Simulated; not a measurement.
Relaxation: BaBrF

The input file (plane waves):

```yaml
crystal:
  lattice:
    - [4.50129754, 0.0, 0.0]
    - [0.0, 4.50129754, 0.0]
    - [0.0, 0.0, 7.42993678]
  atoms:
    - { symbol: Ba, position: [0.25, 0.25, 0.1911] }
    - { symbol: Ba, position: [0.75, 0.75, 0.8089] }
    - { symbol: Br, position: [0.25, 0.25, 0.6497] }
    - { symbol: Br, position: [0.75, 0.75, 0.3503] }
    - { symbol: F, position: [0.75, 0.25, 0.0] }
    - { symbol: F, position: [0.25, 0.75, 0.0] }
  symmetry: { tolerance: 0.0003 }
kpoints:
  mp_grid: { grid: [5, 5, 3], shift: [0, 0, 0] }
magnetization:
  noncollinear: true
  spin_orbit: true
scf:
  occupations: { method: fermi_dirac, width: 0.0495 }
  lower_state_search: "off"
hamiltonian:
  pseudopotentials: { kind: paw_fr }
  xc: pbesol
basis:
  ecutwfc: 420
  fft_grid_basis: typed
relax:
  max_steps: 60
  f_tol: 0.03
output:
  forces: true
  stress: true
  eigenvalues: true
  bader: true
  populations: true
  elf: true
  write_potential: true
  volumetric_format: npy
  dos:
    e_range: [-12, 8]
    de: 0.05
    projected: { site_lists: { Ba: [Ba], Br: [Br], F: [F] } }
    method: { smearing: { sigma: 0.1, scheme: gaussian } }
  write_density: true
checkpoint:
  read: saved_state
```

The command:

```bash
dft run input.yaml --threads 2 --pin off --max-ram 2560MiB --backend cpu --events-out ev --progress --plain --runs-dir out
```

Origin of the cell: a database entry, scaled a little.

The saved state is a converged single point of the same cell.

Steps:

```
step  ΔF (meV/atom)  max force component (eV/Å)  SCF iterations  step was
   1            0.0                       0.051               6  accepted
   2            0.1                       0.078               6  rejected
   3           -0.1                       0.002               6  accepted
```

Before:

Space group P4/nmm (No. 129); the run's cell has a = 4.501 Å, b = 4.501 Å, c = 7.430 Å, α = 90.00°, β = 90.00°, γ = 90.00°. Shortest distances: Ba–F 2.66 Å, F–F 3.18 Å, Ba–Br 3.40 Å, Br–F 3.44 Å.

The relaxed structure.

Space group P4/nmm (No. 129); the run's cell has a = 4.501 Å, b = 4.501 Å, c = 7.430 Å, α = 90.00°, β = 90.00°, γ = 90.00°. Shortest distances: Ba–F 2.66 Å, F–F 3.18 Å, Ba–Br 3.40 Å, Br–F 3.44 Å.

```
CELL_PARAMETERS angstrom
4.50130 0.00000 0.00000
0.00000 4.50130 0.00000
0.00000 0.00000 7.42994
ATOMIC_POSITIONS crystal
Ba 0.25000 0.25000 0.19011
Ba 0.75000 0.75000 0.80989
Br 0.25000 0.25000 0.64955
Br 0.75000 0.75000 0.35045
F 0.75000 0.25000 0.00000
F 0.25000 0.75000 0.00000
```

```yaml
Free_energy_lowered_by: 0.1 meV/atom
Final_pressure: -1.03 GPa
Relaxation_steps_listed: 3
```

Caveats: the SCF threshold is looser than advised for a stress; the relaxation held the start's symmetry, so the end may be a saddle point.

Time: 66 s of wall time on 2 CPU thread(s) of a shared host, from a saved density.
